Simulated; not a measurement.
Crystal: ZnNi.

```xyz
2
Lattice="2.9083 0.0000 0.0000 0.0000 2.9083 0.0000 0.0000 0.0000 2.9083" Properties=species:S:1:pos:R:3 pbc="T T T"
Zn    1.4542    1.4542    1.4542
Ni    0.0000    0.0000    0.0000
```

Base run:

```yaml
Program: an electronic-structure code
Functional: PBE
Potentials_or_basis: built-in PAW
Cutoff: "420 eV (not typed: the program's choice for these potentials)"
k_mesh: 8 × 8 × 8
Occupations: fermi-dirac, width 0.05 eV
Spin: collinear spin, ferromagnetic start
Starting_moments: "[0.0, 1.2] μB"
Fixed_moment: 1.2 μB
```

Its results: pressure 2.6 GPa; site moments Zn +0.08; Ni +0.95 μB.

Problem. After a change of settings the same cell gave: pressure 12.2 GPa; site moments Zn +0.21; Ni +1.40 μB. Which change was it?
A. fixed moment from 1.2 μB to 1.5 μB; moments at the start from [0.0, 1.2] to [0.0, 1.5]
B. fixed moment from 1.2 μB to 0.2 μB; moments at the start from [0.0, 1.2] to [0.0, 0.2]
C. fixed moment from 1.2 μB to 2 μB; moments at the start from [0.0, 1.2] to [0.0, 2.0]
D. fixed moment from 1.2 μB to 0.5 μB; moments at the start from [0.0, 1.2] to [0.0, 0.5]

Solution. C.

Caveats: the total moment is fixed, so each spin has its own Fermi level; the thresholds are loose for stress.

Run times: 7 timed runs behind this (PBE single point; inputs of 2 atoms) took 1.3 to 1.9 s of wall time each (median 1.6 s), on 2 threads of Arm Neoverse V2. Launch command: `dft run input.yaml --threads 2 --pin off --max-ram 5632MiB --backend cpu --events-out ev --progress --plain --runs-dir out`. The hosts were shared, so the times are rough. The program was a development build.
